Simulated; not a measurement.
# LaHg: relaxation of cell and atoms

Method: DFT, r2SCAN, PAW with the program's default frozen-core files, scalar-relativistic.

Command: `dft run input.yaml --threads 1 --pin off --max-ram 2048MiB --backend cpu --events-out ev --progress --plain --runs-dir out` The run took about 26 s on 1 thread of a shared machine.

```yaml
crystal:
  lattice:
    - [3.864, 0.0, 0.0]
    - [0.0, 3.864, 0.0]
    - [0.0, 0.0, 3.864]
  atoms:
    - { symbol: La, position: [0.5, 0.5, 0.5] }
    - { symbol: Hg, position: [0.0, 0.0, 0.0] }
kpoints:
  mp_grid: { grid: [9, 9, 9] }
scf:
  occupations: { method: fermi_dirac, width: 0.05 }
hamiltonian:
  xc: r2scan
  pseudopotentials: { kind: paw }
output:
  forces: true
  stress: true
  efg: { contact_densities: true }
relax:
  f_tol: 0.005
  max_steps: 80
  cell: {}
```

Spin–orbit coupling is left out, though it moves levels of the heavy atoms by tenths of an eV or more.

The cell comes from COD entry 1537926, which wasn't checked; take it as a given geometry.

The cutoff is 500 eV; energies and pressures of the walk include the program's estimate of the Pulay term. The PAW files were made with PBE; their cores are remade for this functional.

Each frame lists the cell vectors (Å), then Cartesian positions (Å); symmetry keeps all forces zero. Free energies count from the first step, -20093.6434 eV.

The walk took 4 evaluations in all; steps that aren't listed are left out.

Step 1: E = 0.0 meV, P = 1.70 GPa

```
cell 3.8640 0.0000 0.0000 0.0000 3.8640 0.0000 0.0000 0.0000 3.8640
La    1.9320    1.9320    1.9320
Hg    0.0000    0.0000    0.0000
```

Step 2: E = -6.7 meV, P = -0.63 GPa

```
cell 3.9164 0.0000 0.0000 0.0000 3.9164 0.0000 0.0000 0.0000 3.9164
La    1.9582    1.9582    1.9582
Hg    0.0000    0.0000    0.0000
```

Q: How does the relaxation end?

A: It converges, with a = 3.902 Å, b = 3.902 Å, c = 3.902 Å, α = 90.00°, β = 90.00°, γ = 90.00° (conventional cell, space group Pm-3m). The last solve (on a basis chosen afresh for the final cell, so its energy is not quite comparable) gives E = -8.7 meV, P = -0.03 GPa:
```
cell 3.9020 0.0000 0.0000 0.0000 3.9020 0.0000 0.0000 0.0000 3.9020
La    1.9510    1.9510    1.9510
Hg    0.0000    0.0000    0.0000
```
